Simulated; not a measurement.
## SiO2: Ge on a Si site

Theory: DFT PBE, scalar-relativistic, plane waves, PAW. Run with 420 eV cutoff, 2×2×2 k-mesh, shifted by half a step, Gaussian smearing of 0.01 eV, collinear spin in charge +1, -1 alone.

Host crystal, relaxed:

```
Si O
1.0
     5.08327    0.00000    0.00000
     0.00000    5.08327    0.00000
     0.00000    0.00000    7.09890
Si O
4 8
Direct
  0.70606 0.70606 0.50000
  0.79394 0.20606 0.75000
  0.20606 0.79394 0.25000
  0.29394 0.29394 0.00000
  0.90639 0.75885 0.32570
  0.09361 0.24115 0.82570
  0.75885 0.90639 0.67430
  0.25885 0.59361 0.07570
  0.24115 0.09361 0.17430
  0.40639 0.74115 0.42430
  0.59361 0.25885 0.92430
  0.74115 0.40639 0.57570
```

Supercell of 48 atoms, rows in host cell vectors: 1 1 1; 1 -1 -1; -1 1 -1. Atoms relax at the host's cell, keeping the symmetry that the supercell leaves at the site. The cell is small, so energies carry finite-size errors of tenths of an eV. The host's Kohn–Sham gap is 5.51 eV. Atoms are taken from and returned to the elements' standard states. Charged cells are corrected for image charges with the computed static dielectric tensor (mean 4.0) and aligned with the host's potential at far atoms (alignment terms reach 0.18 eV; the program doubts the alignment in some charges, where it is up to 0.18 eV). No band-filling term is added, and the Fermi level counts from the host's valence band top.

Defect: Ge on a Si site set at (0.706, 0.706, 0.500) of the host cell. In charge -1 some atom moved by up to 0.7 Å, so the relaxed defect can differ in kind from the start. Before relaxation its nearest neighbours are 4 O at 1.62 Å.

| charge | E_f at the valence band top (eV) | over the neutral state (eV) | moment (μB) | largest move (Å) | atoms near the site |
| --- | --- | --- | --- | --- | --- |
| +1 | 4.19 | 0.48 | 0.50 | 0.26 | 4 O at 1.75 Å |
| 0 | 3.71 | 0.00 | 0.00 | 0.26 | 4 O at 1.75 Å |
| -1 | 9.19 | 5.49 | 1.00 | 0.70 | 2 O at 1.88 Å, 2 O at 1.95 Å |

Among the charges computed the stable one is 0 at the valence band top, changing to -1 at 5.49 eV. In charge +1 the extra carrier would gain by moving to a band edge of the host, so it isn't bound in the gap. In charge +1 the cell has partly filled bands: a level of the defect may be part filled, the carrier may sit in the host's bands, or levels may cross between the k points, so transitions that involve it are doubtful. Without the alignment that the program doubts, the level (0/-1) would lie at 5.63 eV, outside the gap, so these runs don't decide whether the defect changes charge there. Fractional moments come from partly filled bands of the small cell.

Timing: 7 of the runs behind this (inputs of 2 to 48 atoms) took 1.4 s to 15 min of wall time each (median 39 s), on 1 to 4 threads of Arm Neoverse V1 or Arm Neoverse V2 (where recorded). Of these: PBE single point, 13 s on 4 threads; PBE relaxation (3 runs), 2.4 to 15 min each on 4 threads. Launch command of the longest: `dft run input.yaml --threads 4 --pin off --max-ram 10240MiB --backend cpu --events-out ev --progress --plain --runs-dir out`. This isn't a like-for-like benchmark. Some machines were shared with other jobs. The program was a development build.
